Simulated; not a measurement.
A 5-atom cell of RbPbCl3 (Pm-3m) from a materials database was relaxed with 3 functionals, cell and atoms free, the symmetry of the start kept (meshes: PBE-D3(BJ) 4×4×4, r2SCAN+rVV10 4×4×4, PBE-D4 4×4×4). Spin-unpolarised throughout; all numbers are computed.

The PBE-D3(BJ) result:
```
CELL_PARAMETERS angstrom
5.64716 0.00000 0.00000
0.00000 5.64716 0.00000
0.00000 0.00000 5.64716
ATOMIC_POSITIONS crystal
Rb 0.50000 0.50000 0.50000
Pb 0.00000 0.00000 0.00000
Cl 0.50000 0.00000 0.00000
Cl 0.00000 0.50000 0.00000
Cl 0.00000 0.00000 0.50000
```

It is cubic, Pm-3m (No. 221); conventional cell a = 5.647 Å, 36.02 Å³ an atom. Around Rb lie 12 Cl at 3.99 Å; around Pb lie 6 Cl at 2.82 Å; around Cl lie 2 Pb at 2.82 Å and 4 Rb at 3.99 Å.

Problem. How does the cell change with r2SCAN+rVV10?

Solution. a = 5.618 Å; the volume differs by -1.6 % from PBE-D3(BJ)'s. Around Rb lie 12 Cl at 3.97 Å; around Pb lie 6 Cl at 2.81 Å; around Cl lie 2 Pb at 2.81 Å and 4 Rb at 3.97 Å.

Problem. How does the cell change with PBE-D4?

Solution. a = 5.652 Å; the volume differs by +0.3 % from PBE-D3(BJ)'s. Around Rb lie 12 Cl at 4.00 Å; around Pb lie 6 Cl at 2.83 Å; around Cl lie 2 Pb at 2.83 Å and 4 Rb at 4.00 Å.

Wall time of the runs with 5 atoms in the input: PBE-D4 relaxation, 4.7 s; PBE band structure, 4.9 s; PBE-D3(BJ) relaxation, 7.1 s; r2SCAN+rVV10 relaxation, 28 s. They ran on 4 threads of Arm Neoverse N1. The times give a sense of scale, and aren't a controlled comparison. The hosts were shared, so the times are rough. The program was a development build.
